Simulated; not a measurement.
**Li7Br3O2 squeezed and stretched**

A database entry relaxed whole under r2SCAN (I4/mmm):

```
Li Br O
1.0
    -1.96575    1.96575   10.80759
     1.96575   -1.96575   10.80759
     1.96575    1.96575  -10.80759
Li Br O
7 3 2
Direct
  0.59230 0.09230 0.50000
  0.09230 0.59230 0.50000
  0.40770 0.90770 0.50000
  0.90770 0.40770 0.50000
  0.00000 0.00000 0.00000
  0.17854 0.17854 0.00000
  0.82146 0.82146 0.00000
  0.31196 0.31196 0.00000
  0.68804 0.68804 0.00000
  0.50000 0.50000 0.00000
  0.09124 0.09124 0.00000
  0.90876 0.90876 0.00000
```

The cell was scaled uniformly, its shape held, and the atoms relaxed at each volume with plane-wave PAW DFT (r2SCAN, 500 eV, 8×8×8 Γ-centred mesh, fermi-dirac occupations of width 0.020 eV; no spin, no spin-orbit coupling). One row is withheld.

```tsv
volume (Å³/atom)	energy over the lowest (meV/atom)	pressure (GPa)	gap over mesh and path (eV)
13.086	7.2	2.93	5.669
13.364	3.1	1.83	5.531
13.642	0.7	0.87	5.406
13.921	0.0	0.00	5.282
14.199	0.7	-0.75	5.165
14.478	?	?	?
14.756	5.5	-1.96	4.953
```

**Question.** Fit the pressures of the other rows to the third-order Birch-Murnaghan form.

**Answer.** With f = [(V₀/V)^(2/3) − 1]/2 and P = 3B₀f(1 + 2f)^(5/2)[1 + 3(B₀′ − 4)f/2], least squares gives V₀ = 13.92 Å³ an atom, B₀ = 39.8 GPa and B₀′ = 5.6; the rows miss the fit by 0.01 GPa. The slope of the energies differs from these pressures by less than 0.05 GPa.

**Question.** How does the gap move with volume?

**Answer.** A parabola in ln(V/V₀) through the other rows has the slope dE_g/d ln V = -5.9 eV at V₀, so by B₀ the gap moves by +149 meV a GPa at this fixed shape: it widens under pressure.

**Question.** What does the withheld row hold?

**Answer.** The fit gives -1.39 GPa at 14.478 Å³; the run gave -1.40 GPa and 2.5 meV an atom. Its gap is 5.061 eV, against 5.057 eV from the parabola.

Caveats: the shape of the cell was held, so B₀ is an upper bound where the axes differ in stiffness; 0 K, fixed nuclei; the symmetry was kept, and this need not be the phase that is stable at 0 K; one mesh for all volumes; r2SCAN gaps lie as a rule under measured ones; the slope of the gap can be off by tens of per cent, more where shallow d levels or spin-orbit coupling act on the edges; the relaxed cell lies far from the entry, by an error of the functional or of the entry; no spin-orbit coupling, which narrows gaps of heavier elements; pressure is positive in compression.

Time and hardware: 8 timed runs behind this (inputs of 12 atoms) needed 57 s to 2.1 min of wall time each (median 95 s), on 4 threads of Intel Xeon Platinum 8488C (Sapphire Rapids). Launch command: `dft run input.yaml --threads 4 --pin off --max-ram 10240MiB --backend cpu --events-out ev --progress --plain --runs-dir out`. The hosts were shared with other jobs. The program was a development build.
